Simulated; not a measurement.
## TiCo₂: how the energy converges with the cutoff

TiCo₂, Fd-3m, a = 6.704 Å. The structure is a COD entry; whether it is the stable form wasn't checked. The program: PBE, PAW, cutoff varied, Γ-centred 10×10×10 mesh on 6 atoms, Gaussian smearing 0.10 eV; collinear spin, largest moment 0.8 μB. Single points at one geometry, the cutoff alone changed; ΔE is the energy at zero smearing over the run at 850 eV (runs within 0.3 meV/atom of it are left out). The runs at 150, 200 eV ended in another magnetic state and are left out. The runs up to 380 eV lie under the cutoff recommended for these PAW datasets.

```
cutoff (eV)  ΔE (meV/atom)
        250        3104.44
        300              ?
        350          39.56
        380           8.29
        420           3.20
        460           2.24
        520           1.03
        600           0.51
```

Q: Assume ΔE falls exponentially with the cutoff, fit y = ln ΔE against x, the cutoff in eV, to the other rows, and predict the missing value.

A: y = 8.041, 3.678, 2.115, 1.163, 0.806, 0.030, -0.673. Means x = 425.7, y = 2.1657; Σ(Δx)² = 79171, ΣΔxΔy = -1882; the slope is their ratio. y = 12.28 − 0.02377 x, a factor of ten per 97 eV. At 300 eV this gives ΔE = 172.26 meV/atom. The run gave 465.59, a ratio of 0.37. Between neighbouring rows the decay runs from a factor of ten per 44 eV to one per 262 eV, so one exponential is only a rough guide. The fast fall gives way to a slow tail, so a fit to low cutoffs promises convergence too early.

Time and hardware: 12 of the runs behind this (PBE single point; inputs of 6 atoms) took 40 s to 4.3 min of wall time each (median 1.7 min), on one thread of Arm Neoverse V2 or Intel Xeon at 2.5 GHz (Skylake/Cascade Lake). Launch command: `dft run input.yaml --threads 1 --pin off --max-ram 2560MiB --backend cpu --events-out ev --progress --plain --runs-dir out`. The hosts were shared, and the program was a development build.
